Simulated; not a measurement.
Set up this calculation, as the native input.

```
Task                : relaxation of cell and atoms
Functional          : PBE0
Potentials or basis : built-in PAW
Cutoff              : 420 eV (not typed: the program's choice for these potentials)
k mesh              : 5 × 5 × 4
Occupations         : fermi-dirac, width 0.05 eV
Spin                : no spin polarisation
```

TaRu:

```xyz
2
Lattice="1.6541 -2.3416 0.0000 1.6541 2.3416 0.0000 0.0000 0.0000 4.1624" Properties=species:S:1:pos:R:3 pbc="T T T"
Ta    1.6541    0.0000    2.0812
Ru    0.0000    0.0000    0.0000
```

The cell comes from a database or a generator and needn't be the stable form of this composition.

The input as run:

input

```
crystal:
  lattice:
    - [1.654122, -2.341613, 0.0]
    - [1.654122, 2.341613, 0.0]
    - [0.0, 0.0, 4.162423]
  atoms:
    - { symbol: Ta, position: [0.5, 0.5, 0.5] }
    - { symbol: Ru, position: [0.0, 0.0, 0.0] }
hamiltonian:
  xc: pbe0
  pseudopotentials: { kind: paw }
kpoints:
  mp_grid: { grid: [5, 5, 4] }
scf:
  occupations: { method: fermi_dirac, width: 0.05 }
output:
  forces: true
  stress: true
  eigenvalues: true
relax:
  f_tol: 0.01
  max_steps: 40
  cell: { stress_tol: 0.05 }
```

Results of the run:

| Item | Value |
| --- | --- |
| Relaxed volume | 15.77 Å³/atom |
| Relaxed cell | a = 2.860 Å, b = 2.860 Å, c = 4.098 Å, α = 90.00°, β = 90.00°, γ = 109.76° |
| Space group after relaxing (to 0.05 Å) | Cmmm (No. 65) |
| Energy gained by relaxing | 9.2 meV/atom |
| Ionic steps | 5 |
| Pressure after relaxing | 0.0 GPa |
| Band gap on the k mesh | none (metal or under the smearing width) |

Caveat: the k mesh is coarse (spacing up to 0.47 Å⁻¹), so the values aren't converged, least of all with exact exchange; the plane-wave basis is chosen anew once the cell has moved, so the energies of steps on either side of that aren't comparable; the PAW data sets come from PBE, with cores solved anew for the run's functional, which leaves a small shift of forces and pressure.

Run time: 52 s on 1 × NVIDIA H100 80GB HBM3 with 2 threads of AMD EPYC 7R13 Processor (Zen 3) (shared host), peak memory 1.9 GiB.
